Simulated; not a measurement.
A plane-wave DFT run (scalar-relativistic PAW potentials unless the input names others): input and command.

```yaml
crystal:
  lattice:
    - [4.1248241274, 0.0, 0.0]
    - [-2.0624120637, 3.5722024805, 0.0]
    - [0.0, 0.0, 5.0540358017]
  atoms:
    - { symbol: Te, position: [0.6666666667, 0.3333333333, 0.2887789399] }
    - { symbol: Te, position: [0.3333333333, 0.6666666667, 0.7112210601] }
    - { symbol: Au, position: [0.0, 0.0, 0.0] }
basis:
  ecutwfc: 420
kpoints:
  mp_grid: { grid: [12, 12, 8] }
hamiltonian:
  xc: rpbe
  hubbard: { sites: [{ species: Au, l: d, u_eff: 8.0 }], double_counting: fll }
scf:
  occupations: { method: gaussian, width: 0.1 }
output:
  forces: true
  eigenvalues: true
  stress: true
```

```bash
dft run input.yaml --threads 1 --pin off --max-ram 2560MiB --backend cpu --events-out ev --progress --plain --runs-dir out
```

Abridged log:
```
Te: projections on atomic orbitals take those of the free atom [Kr] 4d10 5s2 5p4, of charge +0.00 (hamiltonian.pseudopotentials.projection_atoms); the dataset's partial waves leave at most 7.8e-6 of an orbital's norm unspanned inside its sphere
Au: projections on atomic orbitals take those of the free atom [Kr 4d10 4f14] 5s2 5p6 5d10 6s1, of charge +0.00 (hamiltonian.pseudopotentials.projection_atoms); the dataset's partial waves leave at most 9.9e-5 of an orbital's norm unspanned inside its sphere
Pseudopotentials: kind: paw
Pseudopotential: Te, paw, valence charge 16, recommended cutoff 420 eV (normal)
Pseudopotential: Au, paw, valence charge 19, recommended cutoff 420 eV (normal)
Functional definition: RPBE
Crystal: 3 atoms, lattice volume = 74.470 Å³
Basis set: ecut = 420 eV, 1433 PW (Γ), exchange–correlation on 60×60×72 points (8 copies of the dense FFT grid, shifted against one another)
Bands: 31, of which v1, the nominal top of the filled ones, is band 26 counted from 1 (25 counted from 0)
Symmetry: 12 space group operations
Space group: P-3m1 (ITA 164), of the structure as read, at distance tolerance 4.2e-5 Å
k-points: 131 of 1152
Initial density: superposition of atomic densities (chi_scale 0.1, normalization cell, long waves of neutral atoms under a Hubbard term (reshape's long-wave potential 0.01 eV rms, cloud 2.74 Å wide))
Initial wavefunctions: pseudopotential atomic-orbital guess
Functional: x = rpbe, c = pbe(β = 0.06672455)
SCF iter   1: F=—  HF=-27141.239029 eV  |F-HF|=—  |Δ(HF+E_count)|=         —  Δρ=6.34e-2  dr2=5.43e0  ethr=3.10e-3  ⟨swp⟩=6.6  Hψ=17338  notcnv=0
SCF iter   2: F=—  HF=-27140.120872 eV  |F-HF|=—  |Δ(HF+E_count)|=    1.12e0  Δρ=2.24e-2  dr2=8.55e-1  ethr=3.10e-3  ⟨swp⟩=3.0  Hψ=8407  notcnv=0  defer=148
SCF iter   3: F=—  HF=-27139.929444 eV  |F-HF|=—  |Δ(HF+E_count)|=   1.91e-1  Δρ=7.84e-3  dr2=8.31e-2  ethr=1.68e-3  ⟨swp⟩=2.9  Hψ=6587  notcnv=0  defer=147
SCF iter   4: F=—  HF=-27139.918186 eV  |F-HF|=—  |Δ(HF+E_count)|=   1.13e-2  Δρ=1.84e-3  dr2=3.97e-3  ethr=1.63e-4  ⟨swp⟩=2.0  Hψ=7983  notcnv=0  defer=146
SCF iter   5: F=—  HF=-27139.917683 eV  |F-HF|=—  |Δ(HF+E_count)|=   5.02e-4  Δρ=6.45e-4  dr2=7.78e-4  ethr=7.79e-6  ⟨swp⟩=2.0  Hψ=6130  notcnv=0  defer=142
SCF iter   6: F=—  HF=-27139.917603 eV  |F-HF|=—  |Δ(HF+E_count)|=   8.02e-5  Δρ=2.12e-4  dr2=5.54e-5  ethr=1.53e-6  ⟨swp⟩=2.5  Hψ=5905  notcnv=0  defer=142
SCF iter   7: F=—  HF=-27139.917611 eV  |F-HF|=—  |Δ(HF+E_count)|=   8.10e-6  Δρ=8.15e-5  dr2=8.47e-6  ethr=1.09e-7  ⟨swp⟩=2.5  Hψ=7131  notcnv=0  defer=142
SCF iter   8: F=—  HF=-27139.917614 eV  |F-HF|=—  |Δ(HF+E_count)|=   2.58e-6  Δρ=2.50e-5  dr2=9.76e-7  ethr=1.66e-8  ⟨swp⟩=2.0  Hψ=5391  notcnv=0  defer=142
SCF iter   9: F=-27139.917615 eV  HF=-27139.917615 eV  |F-HF|=6.16e-8  |Δ(HF+E_count)|=   8.98e-7  Δρ=8.12e-6  dr2=7.41e-8  ethr=1.96e-10  ⟨swp⟩=9.6  Hψ=20126  notcnv=0
SCF 1 converged in 9 iterations: F = -27139.917615 eV  dr2 = 7.41e-8
SCF converged after 9 iterations
Free energy (F): -27139.917615 eV
Harris-Foulkes:  -27139.917615 eV  (|F-HF|=6.16e-8)
Internal energy: -27139.911269 eV  (E = F + TS)
E sigma→0 (E₀):  -27139.914442 eV
Entropy (-TS):   -0.006346 eV (-2.115 meV/atom)
Fermi energy:    13.350250 eV
--- Forces (eV/Å), atoms counted from 1 ---
  atom   1  Te     0.00000000     0.00000000     0.82505025
  atom   2  Te     0.00000000     0.00000000    -0.82505025
  atom   3  Au     0.00000000     0.00000000     0.00000000
--- Stress (GPa, compression-positive) ---
       10.982614       0.000000       0.000000
        0.000000      10.982614       0.000000
        0.000000       0.000000       8.932691
  P = ⅓ Tr σ = 10.2993 GPa (102.993 kbar)
Occupation matrices written to <dir>
```

Apart from outputs, empty bands and the relaxation, which only the reference makes, the input differs from a reference run on usual settings in hamiltonian.xc: "lda" → "rpbe"; hamiltonian.hubbard: not typed → {"sites": [{"species": "Au", "l": "d", "u_eff": 8.0}], "double_counting": "fll"}. The reference, at the same geometry, ended its own course with pressure 0.00 GPa, largest force 0.000 eV/Å, no gap on the mesh. This run converged in 9 SCF iterations with a total energy on another zero, pressure 10.30 GPa, largest force 0.825 eV/Å, no gap on the mesh.

Time: 17 s on 1 thread of Arm Neoverse V2, with other jobs on the host, peak memory 0.66 GiB.